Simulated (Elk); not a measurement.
**Si (Silicon): a single-point run**

The task is a single-point run on Si (Silicon).

This is Si in the hcp structure; at room conditions it is diamond.

Program: Elk 11.2.3 (patched build). Level of theory: DFT, PBEsol, all-electron APW+lo, Dirac cores, scalar-relativistic bands; ground state. These are calculated values, not measurements.

## (1) The starting structure

It takes space group P6_3/mmc (No. 194, hexagonal). Conventional cell: a = 2.444 Å, b = 2.444 Å, c = 4.152 Å, α = 90.00°, β = 90.00°, γ = 120.00°. Si (site symmetry -6m2) has 12 Si at 2.44 to 2.51 Å as nearest neighbours.

As a file:

```
CELL_PARAMETERS angstrom
2.44400 0.00000 0.00000
-1.22200 2.11657 0.00000
0.00000 0.00000 4.15200
ATOMIC_POSITIONS crystal
Si 0.33333 0.66667 0.25000
Si 0.66667 0.33333 0.75000
```

## (2) Input and run

elk.in

```
tasks
  0

xctype
  22

rgkmax
  7.5

gmaxvr
  14.0

lmaxapw
  9

lmaxo
  7

lmaxi
  2

nrmtscf
  1.5

lradstp
  4

nempty
  5

epspot
  1e-06

epsengy
  0.0001

maxscl
  80

swidth
  0.001

sppath
  './'

avec
  4.61849064855 0.00000000000 0.00000000000
  -2.30924532427 3.99973022878 0.00000000000
  0.00000000000 0.00000000000 7.84614286945

atoms
  1
  'si_paw.in'
  2
  0.333333333333 0.666666666667 0.250000000000   0.000 0.000 0.000
  0.666666666667 0.333333333333 0.750000000000   0.000 0.000 0.000

ngridk
  12 12 8
```

The run is started by

```bash
$ OMP_NUM_THREADS=1 elk
```

Standard output:

```text
┌─────────────────────────────────┐
│ Elk code version 11.2.3 started │
└─────────────────────────────────┘

Info(readinput): the functional depends on the density's gradient
 twice the muffin-tin radial points are taken where nrmtscf is not given

Error(readspecies): error opening species file ./si_paw.in
```

Run time: 0.01 s. Hardware: 1 thread of Arm Neoverse V2, shared host; peak memory 0.04 GiB.

## (3) Diagnosis

The run ended at the input check. The line that matters: «Error(readspecies): error opening species file ./si_paw.in  »

The program can't open a file it was told to read.

The usual advice: point to a file that exists.

## (4) Again, with the input mended

Edit elk.in of step 2 so:

```diff
@@ -37,3 +37,3 @@
 maxscl
-  80
+  150
 
@@ -52,3 +52,3 @@
   1
-  'si_paw.in'
+  'Si.in'
   2
@@ -58,2 +58,2 @@
 ngridk
-  12 12 8
+  10 10 6
```

The run is started by

```bash
$ OMP_NUM_THREADS=1 elk
```

From the output:

```text
┌─────────────────────────┐
│ Elk code version 11.2.3 │
└─────────────────────────┘

All units are atomic (Hartree, Bohr, etc.)

┌─────────────────────────────────────────────────┐
│ Ground-state run starting from atomic densities │
└─────────────────────────────────────────────────┘

Lattice vectors :
   4.618490649       0.000000000       0.000000000
  -2.309245324       3.999730229       0.000000000
   0.000000000       0.000000000       7.846142869

Reciprocal lattice vectors :
   1.360441275      0.7854511364      -0.000000000
   0.000000000       1.570902273       0.000000000
   0.000000000      -0.000000000      0.8007992477

Unit cell volume      :    144.9395741
Brillouin zone volume :    1.711404321

Muffin-tin inner radius fraction :   0.1000000000E-01

Nuclei treated as point charges

Species : 1 (Si)
 parameters loaded from : Si.in
 name : silicon
 nuclear charge    :   -14.00000000
 electronic charge :    14.00000000
 atomic mass :    51196.73458
[... 139 lines left out ...]
 exchange                    :     -39.614948878901
 correlation                 :     -1.3250776753176
 electron entropic           :    -0.12017453774355E-03
 total energy                :     -578.96630160117

Density of states at Fermi energy :    38.97009745
 (states/Hartree/unit cell)

Estimated indirect band gap :   0.1286673074E-02
 from k-point 54 to k-point 10
Estimated direct band gap   :   0.3865961147E-01
 at k-point 39

Charges :
 core                        :    20.00000000
 valence                     :    8.000000000
 interstitial                :    3.357600204
 muffin-tins (core leakage)
  species : 1 (Si)
   atom 1                    :    12.32119990     (  0.2129150055E-02)
   atom 2                    :    12.32119990     (  0.2129150055E-02)
 total in muffin-tins        :    24.64239980
 total calculated charge     :    27.99569440
 total charge                :    28.00000000
 error                       :   0.4305595468E-02

┌──────────────────────────────┐
│ Self-consistent loop stopped │
└──────────────────────────────┘

Warning : core states of species 1 leak from the muffin-tin :   0.2129150055E-02

Wrote STATE.OUT
```

Wall time 5.9 s (1 thread of Arm Neoverse V2, shared host); peak memory 0.05 GiB.

## (5) What came out

| quantity | value |
| --- | --- |
| first try | refused |
| cause | file not found |
| second try | converged, 13 SCF cycles |
| total energy | -15754.4755 eV |

What this shows: The second try converges in 13 SCF cycles.
